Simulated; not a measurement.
# Na2HgO2: trial inputs, part 2 of 2

The task: vary one input for Na2HgO2 at random, run each variation, and where one fails, undo its changes one group at a time.

DFT PBE, scalar-relativistic, plane waves, PAW for the reference; the trials change it, as their inputs show. Earlier steps stand in the parts before.

These settings were drawn at random to show what each does; none of the numbers is a converged property of the crystal.

The input of step 2, to which the differences refer:

```yaml
crystal:
  lattice:
    - [-1.71, 1.71, 6.66]
    - [1.71, -1.71, 6.66]
    - [1.71, 1.71, -6.66]
  atoms:
    - { symbol: Na, position: [0.325, 0.325, 0.0] }
    - { symbol: Na, position: [0.675, 0.675, 0.0] }
    - { symbol: Hg, position: [0.0, 0.0, 0.0] }
    - { symbol: O, position: [0.147, 0.147, 0.0] }
    - { symbol: O, position: [0.853, 0.853, 0.0] }
basis:
  ecutwfc: 420
kpoints:
  mp_grid: { grid: [6, 6, 6] }
hamiltonian:
  xc: pbe
scf:
  occupations: { method: gaussian, width: 0.1 }
output:
  forces: true
  stress: true
  eigenvalues: true
```

## 6. Trial 4

Edit input.yaml of step 2 so:

```diff
@@ -2,5 +2,5 @@
   lattice:
-    - [-1.71, 1.71, 6.66]
-    - [1.71, -1.71, 6.66]
-    - [1.71, 1.71, -6.66]
+    - [-1.5226415525, 1.5226415525, 5.9302881519]
+    - [1.5226415525, -1.5226415525, 5.9302881519]
+    - [1.5226415525, 1.5226415525, -5.9302881519]
   atoms:
@@ -11,6 +11,9 @@
     - { symbol: O, position: [0.853, 0.853, 0.0] }
+  symmetry: { time_reversal: false }
 basis:
-  ecutwfc: 420
+  ecutwfc: 260
+  ecutrho_ratio: 5
 kpoints:
-  mp_grid: { grid: [6, 6, 6] }
+  mp_grid: { grid: [2, 2, 2] }
+  band_path: { path: [VBM, CBM], npoints: 5 }
 hamiltonian:
```

The run is started by

```bash
$ dft run input.yaml --threads 1 --pin off --max-ram 1331MiB --backend cpu --events-out ev --progress --plain --runs-dir out
```

Standard output:

```text
Error: inconsistent input (crystal.symmetry.time_reversal, crystal.symmetry.detect): time_reversal: false is refused where crystal.symmetry.detect is not typed false — with detection left on, false cannot take time reversal from the run: detection, or the section that takes its place, decides whether it is kept; type detect: false (a key that needs symmetry detection or time reversal refuses this as the deck is read) to solve every point of the mesh, or of kpoints.list, by itself, or drop time_reversal
```

Run time: 0.03 s. Hardware: 1 thread, shared host; peak memory 0.05 GiB.

The program refuses the input.

## 7. Trial 4, with the structure set back

Edit input.yaml of step 6 so:

```diff
@@ -2,5 +2,5 @@
   lattice:
-    - [-1.5226415525, 1.5226415525, 5.9302881519]
-    - [1.5226415525, -1.5226415525, 5.9302881519]
-    - [1.5226415525, 1.5226415525, -5.9302881519]
+    - [-1.71, 1.71, 6.66]
+    - [1.71, -1.71, 6.66]
+    - [1.71, 1.71, -6.66]
   atoms:
```

The run is started by

```bash
$ dft run input.yaml --threads 1 --pin off --max-ram 1331MiB --backend cpu --events-out ev --progress --plain --runs-dir out
```

Standard output:

```text
Error: inconsistent input (crystal.symmetry.time_reversal, crystal.symmetry.detect): time_reversal: false is refused where crystal.symmetry.detect is not typed false — with detection left on, false cannot take time reversal from the run: detection, or the section that takes its place, decides whether it is kept; type detect: false (a key that needs symmetry detection or time reversal refuses this as the deck is read) to solve every point of the mesh, or of kpoints.list, by itself, or drop time_reversal
```

It took 0.03 s on 1 thread, shared host; peak memory 0.05 GiB.

The program refuses the input.

## 8. Trial 4, with the symmetry keys set back

Edit input.yaml of step 7 so:

```diff
@@ -11,3 +11,2 @@
     - { symbol: O, position: [0.853, 0.853, 0.0] }
-  symmetry: { time_reversal: false }
 basis:
```

The run is started by

```bash
$ dft run input.yaml --threads 1 --pin off --max-ram 1331MiB --backend cpu --events-out ev --progress --plain --runs-dir out
```

Standard output, cut to the lines that bear on the results:

```text
Warning: basis.ecutwfc = 260 eV is below the records' recommended 420 eV, and the density's cutoff is lower with it unless basis.ecutrho_ratio is high enough to keep the records' density cutoff: compare with a run at a higher cutoff
Warning: basis.ecutrho_ratio = 5 (ecutrho = 1300 eV) is below the records' recommended 1680 eV
Warning: RAYON_NUM_THREADS=1 ignored (pool sized by the plan → 1); use --threads N
[...]
Pseudopotentials: kind: paw
Pseudopotential: Na, paw, valence charge 9, recommended cutoff 420 eV (normal), Na.paw
Pseudopotential: Hg, paw, valence charge 20, recommended cutoff 420 eV (normal), Hg.paw
Pseudopotential: O, paw, valence charge 6, recommended cutoff 420 eV (normal), O.paw
Functional definition: PBE
[...]
Crystal: 5 atoms, lattice volume = 77.898 Å³
Basis set: ecut = 260 eV, 741 PW (Γ), FFT grids on a1+a3, a2+a3, a3, exchange–correlation on 48×48×90 points (8 copies of the dense FFT grid, shifted against one another)
Bands: 30, of which v1, the nominal top of the filled ones, is band 25 counted from 1 (24 counted from 0)
[...]
NSCF: frozen V_eff on 6 k-points
NSCF: frozen V_eff on 6 k-points
NSCF: frozen V_eff on 6 k-points
NSCF: frozen V_eff on 4 k-points
NSCF: frozen V_eff on 10 k-points
NSCF: frozen V_eff on 2 k-points
NSCF: frozen V_eff on 6 k-points
NSCF: frozen V_eff on 6 k-points
NSCF: frozen V_eff on 4 k-points
NSCF: frozen V_eff on 10 k-points
NSCF: frozen V_eff on 2 k-points
NSCF: frozen V_eff on 6 k-points
NSCF: frozen V_eff on 4 k-points
NSCF: frozen V_eff on 10 k-points
NSCF: frozen V_eff on 2 k-points
NSCF: frozen V_eff on 6 k-points
NSCF: frozen V_eff on 6 k-points
SCF converged after 7 iterations
Free energy (F): -17916.777227 eV
[...]
E sigma→0 (E₀):  -17916.777227 eV
Fermi energy:    7.465700 eV
[...]
--- Forces (eV/Å), atoms counted from 1 ---
  atom   1  Na     0.00000000     0.00000000    -0.05377593
  atom   2  Na    -0.00000000    -0.00000000     0.05377593
  atom   3  Hg     0.00000000     0.00000000     0.00000000
  atom   4  O      0.00000000    -0.00000000     0.48373581
  atom   5  O      0.00000000     0.00000000    -0.48373581
[...]
--- Stress (GPa, compression-positive) ---
        6.767593       0.000000      -0.000000
        0.000000       6.767593       0.000000
        0.000000       0.000000       3.605853
  P = ⅓ Tr σ = 5.7137 GPa (57.137 kbar)
--- Band table (eV) ---
[...]
```

It took 22 s on 1 thread of an x86-64 CPU, shared host; peak memory 0.31 GiB.

The run converges in 7 SCF iterations on 4 irreducible k-points: energy 961 meV per atom above the reference, pressure 5.71 GPa, largest force 0.484 eV/Å, gap between the k-points 1.93 eV. It warns that the cutoff lies under the recommended one.

## 9. Trial 5

Edit input.yaml of step 2 so:

```diff
@@ -14,3 +14,3 @@
 kpoints:
-  mp_grid: { grid: [6, 6, 6] }
+  mp_grid: { grid: [3, 6, 4] }
 hamiltonian:
@@ -19,2 +19,4 @@
   occupations: { method: gaussian, width: 0.1 }
+  convergence: { dr2_threshold: "1e-8 eV" }
+  max_iter: 64
 output:
@@ -23 +25,2 @@
   eigenvalues: true
+accuracy: normal
```

The run is started by

```bash
$ dft run input.yaml --threads 1 --pin off --max-ram 1331MiB --backend cpu --events-out ev --progress --plain --runs-dir out
```

Standard output:

```text
Error: YAML parse error: error: line 26 column 1: unknown variant `normal`, expected one of low, medium, high
  --> <input>:26:1
   |
24 |   stress: true
25 |   eigenvalues: true
26 | accuracy: normal
   | ^ unknown variant `normal`, expected one of low, medium, high
```

Wall time 0.05 s (1 thread, shared host); peak memory 0.05 GiB.

The program refuses the input.

## 10. Trial 5, with the grid and accuracy keys set back

Edit input.yaml of step 9 so:

```diff
@@ -25,2 +25 @@
   eigenvalues: true
-accuracy: normal
```

The run is started by

```bash
$ dft run input.yaml --threads 1 --pin off --max-ram 1331MiB --backend cpu --events-out ev --progress --plain --runs-dir out
```

Standard output, cut to the lines that bear on the results:

```text
Warning: crystal.symmetry: narrowed to the stabiliser of the k-point mesh — unitary ops 16 → 2; excluded 14 operations that carry a point of the 3×6×4 mesh (shift [0, 0, 0]) off the mesh (the run samples exactly the mesh kpoints.mp_grid names, as under crystal.symmetry.detect: false, and [...]
Warning: output.stress: scf.convergence.dr2_threshold = 1e-8 eV is looser than the 5e-10 eV advised for a printed stress (1e-10 eV for each atom of the cell: 5). What an SCF threshold leaves in a stress goes as its square root, and in the free energy as the threshold itself, and one [...]
Warning: RAYON_NUM_THREADS=1 ignored (pool sized by the plan → 1); use --threads N
[...]
Pseudopotentials: kind: paw
Pseudopotential: Na, paw, valence charge 9, recommended cutoff 420 eV (normal), Na.paw
Pseudopotential: Hg, paw, valence charge 20, recommended cutoff 420 eV (normal), Hg.paw
Pseudopotential: O, paw, valence charge 6, recommended cutoff 420 eV (normal), O.paw
Functional definition: PBE
[...]
Crystal: 5 atoms, lattice volume = 77.898 Å³
Basis set: ecut = 420 eV, 1519 PW (Γ), FFT grids on a1+a3, a2+a3, a3, exchange–correlation on 48×48×96 points (8 copies of the dense FFT grid, shifted against one another)
Bands: 30, of which v1, the nominal top of the filled ones, is band 25 counted from 1 (24 counted from 0)
Symmetry: 2 space group operations
k-points: 38 of 72
[...]
SCF iter   1: F=—  HF=-17921.578078 eV  |F-HF|=—  |Δ(HF+E_count)|=         —  Δρ=1.44e-3  dr2=5.84e-4  ethr=1.77e-3  ⟨swp⟩=5.7  Hψ=4384  notcnv=0
[...]
SCF iter   7: F=-17921.580855 eV  HF=-17921.580855 eV  |F-HF|=2.72e-9  |Δ(HF+E_count)|=   2.16e-9  Δρ=2.96e-6  dr2=5.23e-9  ethr=2.00e-11  ⟨swp⟩=4.1  Hψ=3874  notcnv=0
[...]
SCF converged after 7 iterations
Free energy (F): -17921.580855 eV
[...]
E sigma→0 (E₀):  -17921.580855 eV
Fermi energy:    7.384837 eV
[...]
--- Forces (eV/Å), atoms counted from 1 ---
  atom   1  Na    -0.00011177    -0.00031622    -0.06859490
  atom   2  Na     0.00011177     0.00031622     0.06859490
  atom   3  Hg     0.00000000     0.00000000     0.00000000
  atom   4  O      0.00114311    -0.00060068     0.66371336
  atom   5  O     -0.00114311     0.00060068    -0.66371336
[...]
--- Stress (GPa, compression-positive) ---
        1.479268       0.002235      -0.002626
        0.002235       1.498135      -0.010120
       -0.002626      -0.010119       5.975191
  P = ⅓ Tr σ = 2.9842 GPa (29.842 kbar)
--- Band table (eV; the first three rows and the last of 38) ---
[...]
```

Wall time 8.9 s (1 thread of an x86-64 CPU, shared host); peak memory 0.38 GiB.

The run converges in 7 SCF iterations on 38 irreducible k-points: energy 0.13 meV per atom above the reference, pressure 2.98 GPa, largest force 0.664 eV/Å, gap between the k-points 1.91 eV. It warns that the mesh lowers the symmetry; that the typed SCF threshold is loose for the stress.

## 11. The trials side by side

The summary covers parts 1 to 2.

```
trial                                                                                             keys drawn  first outcome                          set back  last run, energy against the reference (per atom)  its CPU time
    1                                                               the wavefunction cutoff, the occupations      converged                              none                                           14.73 eV           3 s
    2                                                                                         the SCF limits      converged                              none                                           0.00 meV         7.3 s
    3                                                                               the charge, the k-points      converged                              none                                                n/a         2.7 s
    4  the structure, the wavefunction cutoff, the k-points, the density cutoff, the symmetry keys, the task        refused  the structure, the symmetry keys                                            961 meV          19 s
    5                                               the SCF limits, the k-points, the grid and accuracy keys        refused        the grid and accuracy keys                                           0.13 meV         8.3 s
```

Of the 5 drawn inputs in this table 3 converged at once. Energies (at zero smearing) are compared only where functional, U, dispersion, potentials, charge, fields and number of atoms are the reference's. The inputs are trials, many of them unsound on purpose. Their numbers show the effect of the settings and aren't properties of the material.
